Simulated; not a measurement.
Set up this calculation, as the native input.

```yaml
Task: single point
Functional: PBEsol
Potentials_or_basis: built-in PAW
Cutoff: "420 eV (not typed: the program's choice for these potentials)"
k_mesh: 10 × 10 × 10
Occupations: fermi-dirac, width 0.05 eV
Spin: no spin polarisation
```

CeC2:

```
CELL_PARAMETERS angstrom
-1.93750 1.93750 3.23850
1.93750 -1.93750 3.23850
1.93750 1.93750 -3.23850
ATOMIC_POSITIONS crystal
Ce 0.00000 0.00000 0.00000
C 0.59890 0.59890 0.00000
C 0.40110 0.40110 0.00000
```

These files were run (other wordings do the same):

input.yaml

```yaml
crystal:
  lattice:
    - [-1.9375, 1.9375, 3.2385]
    - [1.9375, -1.9375, 3.2385]
    - [1.9375, 1.9375, -3.2385]
  atoms:
    - { symbol: Ce, position: [0.0, 0.0, 0.0] }
    - { symbol: C, position: [0.5989, 0.5989, 0.0] }
    - { symbol: C, position: [0.4011, 0.4011, 0.0] }
hamiltonian:
  xc: pbesol
  pseudopotentials: { kind: paw }
kpoints:
  mp_grid: { grid: [10, 10, 10] }
scf:
  occupations: { method: fermi_dirac, width: 0.05 }
output:
  forces: true
  stress: true
  eigenvalues: true
```

Potentials or basis: built-in PAW.

Launch:

```console
$ dft run input.yaml --threads 2 --pin off --max-ram 5632MiB --backend cpu --events-out ev --progress --plain --runs-dir out
```

It gave:

- Pressure: -8.0 GPa
- Largest force: 1.769 eV/Å
- Band gap on the k mesh: none (metal or under the smearing width)

Caveat: without U or exact exchange the f levels are misplaced, which can close gaps and shift moments and volumes; the PAW data sets come from PBE, with cores solved anew for the run's functional, which leaves a small shift of forces and pressure; forces of over 1 eV/Å show positions far from the minimum, so gaps and moduli don't describe the material at rest.

Run time: 0.89 s on 2 threads of AMD EPYC 9R45 96-Core Processor (Zen 5) (shared host), peak memory 0.46 GiB.
